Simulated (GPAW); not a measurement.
The system is ZnS.

```xyz
2
Lattice="0.0000 2.7020 2.7020 2.7020 0.0000 2.7020 2.7020 2.7020 0.0000" Properties=species:S:1:pos:R:3 pbc="T T T"
Zn    4.0530    4.0530    4.0530
S     0.0000    0.0000    0.0000
```

* Program: GPAW 26.7.0
* Task: relaxation of cell and atoms
* Functional: revPBE
* Potentials or basis: the program's PAW data sets (release 1.2.1) made for this functional
* Cutoff: 600 eV
* Basis: pw
* k mesh: 9 × 9 × 9
* Occupations: fermi-dirac, width 0.05 eV
* Spin: no spin polarisation

At the start: pressure 3.7 GPa; volume 19.73 Å³/atom.

Task: How do energy, volume and symmetry change on relaxing?

Result: Over 4 steps the energy falls by 11.8 meV/atom and the volume is 20.76 Å³/atom (+5.2 %); space group F-43m (No. 216, to 0.05 Å).

Step by step:
```tsv
step	energy change (eV)	largest force (eV/Å)	pressure (GPa)	volume (Å³)
1	0.0000	0.0000	3.70	39.45
2	-0.0081	0.0000	2.93	39.84
3	-0.0235	0.0000	0.16	41.43
4	-0.0236	0.0000	0.01	41.52
```

Final structure:
```xyz
2
Lattice="0.0000 2.7484 2.7484 2.7484 0.0000 2.7484 2.7484 2.7484 0.0000" Properties=species:S:1:pos:R:3 pbc="T T T"
Zn    4.1226    4.1226    4.1226
S     0.0000    0.0000    0.0000
```

Caveat: the real-space grid changes only in steps as the cell moves.

Run time: the revPBE cell relaxation behind this (2 atoms in its input) needed 73 s of wall time on one thread of Arm Neoverse V1. The host was shared, so the time is rough.
